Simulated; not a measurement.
Polymorphs of GaSb

Computed with an electronic-structure code, DFT PBE, scalar-relativistic, plane waves, PAW. All cells share a 420 eV cutoff and Γ-centred k meshes spaced at most 0.3 Å⁻¹ (0.19 for metals, 2π included).

Temperature and zero-point effects are left out. Larger cells and other orderings weren't all tried, so the list isn't exhaustive. The k mesh leaves about 4 meV/atom of noise in metals. Spin–orbit coupling is left out. No run is spin-polarised.

```tsv
#	started from	space group	atoms	V (Å³/atom)	ΔE (meV/atom)	gap on mesh (eV)
1	database cell	F-43m (No. 216)	2	30.0	0	0.00
2	database cell	P6_3mc (No. 186)	4	30.0	13	0.00
3	database cell	I-4m2 (No. 119)	2	24.2	195	0.00
4	database cell	Immm (No. 71)	2	24.0	199	0.00
```

The lowest structure: Space group F-43m (No. 216), cubic, a = 6.215 Å. Ga is coordinated by 4 Sb at 2.69 Å; Sb has 4 Ga at 2.69 Å. Its energy against the elements is -0.17 eV/atom. Energies over the elements count from the lowest elemental structures computed at the same level, with no empirical corrections.

```
Ga Sb
1.0
     0.00000    3.10771    3.10771
     3.10771    0.00000    3.10771
     3.10771    3.10771    0.00000
Ga Sb
1 1
Direct
  0.00000 0.00000 0.00000
  0.25000 0.25000 0.25000
```

The second: Space group P6_3mc (No. 186), hexagonal, a = 4.380 Å, c = 7.215 Å. Around Ga lie 4 Sb at 2.69–2.70 Å; Sb is coordinated by 4 Ga at 2.69–2.70 Å.

Which structure would take over first under pressure, if all were incompressible?

Number 4, Immm (No. 71), has the least ΔE/ΔV: 199 meV/atom over 30.01 − 24.02 Å³/atom, about 5.3 GPa. This crude estimate ignores compression.

Cost: 13 of the runs behind this (inputs of 2 to 4 atoms) took 9.5 s to 4.2 min of wall time each (median 80 s), on 1 to 2 threads of various AMD EPYC, Arm Neoverse and Intel Xeon processors (where recorded). Some hosts were shared, and the program was a development build.
